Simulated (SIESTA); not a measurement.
## NiTe (Imgreite) under changes of volume

One of the cells (18.513 Å³/atom); the others are scaled copies at fixed shape and fractional positions:

```
CELL_PARAMETERS angstrom
3.98321 0.00000 0.00000
-1.99160 3.44956 0.00000
0.00000 0.00000 5.38946
ATOMIC_POSITIONS crystal
Te 0.66667 0.33333 0.75000
Te 0.33333 0.66667 0.25000
Ni 0.00000 0.00000 0.50000
Ni 0.00000 0.00000 0.00000
```

* Program: SIESTA 5.4.2
* Functional: PBE
* Potentials or basis: PseudoDojo 0.4 standard (PBE files)
* Basis: DZP (energy shift 0.002 Ry)
* Grid cutoff: 800 Ry
* Energy shift: 0.002 Ry
* k mesh: 8 × 8 × 5
* Occupations: fermi-dirac, width 0.05 eV
* Spin: collinear spin, ferromagnetic start
* Starting moments: [0.0, 0.0, 1.0, 1.0] μB

| volume (Å³/atom) | energy over the lowest point (meV/atom) | pressure (GPa) |
| --- | --- | --- |
| 17.061 | 90.31 | 15.9 |
| 17.424 | 58.65 | 12.1 |
| 17.787 | ? | ? |
| 18.513 | 6.46 | 4.0 |
| 18.876 | 0.56 | 1.3 |
| 19.239 | 0.00 | -0.6 |

What does the run at 17.787 Å³/atom give?

Energy over the lowest point 35.26 meV/atom; pressure 8.8 GPa.

Worked out: A Birch-Murnaghan fit of order 3 (a polynomial in V^(-2/3)) to the other rows has its minimum at 19.11 Å³/atom with B0 = V·E''(V) = 106 GPa and B' = 4.7 at fixed shape and positions, which overstates the stiffness. It gives 34.68 meV/atom at 17.787 Å³/atom, against the run's 35.26, and -dE/dV = 9.0 GPa, against 8.8.

Energies are extrapolated to zero smearing.

Caveats: semicore shells carry a single zeta, which can move pressures by several GPa and volumes by a few percent; the basis of atomic orbitals isn't converged, which shifts pressures, moduli and gaps.

Run times: 6 timed runs behind this (PBE single point; inputs of 4 atoms) needed 4.4 to 5.5 min of wall time each (median 4.6 min), on one thread of Intel Xeon Platinum 8259CL (Skylake/Cascade Lake). Launch command of the longest: `siesta NiTe.fdf > NiTe.out 2>&1`. The hosts were shared with other jobs, which can slow a run.
